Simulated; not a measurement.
A 9-atom cell of Rb2PdBr6 started from a crystallographic database, relaxed with r2SCAN. The symmetry is Fm-3m (No. 225, cubic); a = 10.485 Å in the conventional setting, 32.02 Å³ an atom. Around Rb lie 12 Br at 3.71 Å; around Pd lie 6 Br at 2.49 Å; around Br lie 1 Pd at 2.49 Å and 4 Rb at 3.71 Å.

```
CELL_PARAMETERS angstrom
0.00000 5.24253 5.24253
5.24253 0.00000 5.24253
5.24253 5.24253 0.00000
ATOMIC_POSITIONS crystal
Rb 0.25000 0.25000 0.25000
Rb 0.75000 0.75000 0.75000
Pd 0.00000 0.00000 0.00000
Br 0.76252 0.23748 0.23748
Br 0.23748 0.76252 0.23748
Br 0.23748 0.76252 0.76252
Br 0.76252 0.23748 0.76252
Br 0.23748 0.23748 0.76252
Br 0.76252 0.76252 0.23748
```

3 runs of the program on this cell differ in the functional (and in the settings that go with it). Levels are in eV from each run's valence top; v1 is the last filled band, c1 the first empty one.

Run A, mean stress -0.2 GPa (compression positive):

| point | v4 | v3 | v2 | v1 | c1 | c2 |
| --- | --- | --- | --- | --- | --- | --- |
| Γ | -0.24 | 0.00 | 0.00 | 0.00 | 3.33 | 3.33 |
| X | -0.84 | -0.52 | -0.52 | -0.03 | 2.12 | 3.32 |
| U | -0.74 | -0.64 | -0.47 | -0.20 | 2.42 | 3.14 |
| L | -0.58 | -0.34 | -0.33 | -0.33 | 2.97 | 2.97 |

Run B, mean stress 0.0 GPa (compression positive):

| point | v4 | v3 | v2 | v1 | c1 | c2 |
| --- | --- | --- | --- | --- | --- | --- |
| Γ | -0.38 | 0.00 | 0.00 | 0.00 | 1.76 | 1.76 |
| X | -0.63 | -0.62 | -0.62 | -0.02 | 0.71 | 1.75 |
| U | -0.60 | -0.57 | -0.56 | -0.19 | 0.98 | 1.60 |
| L | -0.56 | -0.45 | -0.45 | -0.32 | 1.46 | 1.46 |

Run C, mean stress +1.0 GPa (compression positive):

| point | v4 | v3 | v2 | v1 | c1 | c2 |
| --- | --- | --- | --- | --- | --- | --- |
| Γ | -0.39 | 0.00 | 0.00 | 0.00 | 1.60 | 1.60 |
| X | -0.61 | -0.58 | -0.58 | -0.02 | 0.53 | 1.58 |
| U | -0.57 | -0.56 | -0.54 | -0.19 | 0.81 | 1.43 |
| L | -0.56 | -0.45 | -0.45 | -0.31 | 1.30 | 1.30 |

Task: Match the runs to PBE, r2SCAN, PBE0.

Result: A is PBE0, B is r2SCAN, C is PBE. In order of the gap: PBE 0.53, r2SCAN 0.71, PBE0 2.12 eV.

(Simulation; spin polarisation is off.)

Spin-orbit coupling is left out.

The stress of a hybrid is loosely converged in these runs.

Wall time of the runs with 9 atoms in the input: r2SCAN single point, 9.9 s on 2 threads; PBE band structure, 10 s on 2 threads; PBE relaxation, 15 s on 2 threads; r2SCAN relaxation, 36 s on 2 threads; PBE0 single point, 82 s on one NVIDIA H100 GPU, with 2 threads. They ran on 2 threads of AMD EPYC 7R13 (Zen 3), plus one NVIDIA H100 GPU for one of the runs. Each time covers all that its run computed. The hosts were shared with other jobs. The program was a development build.
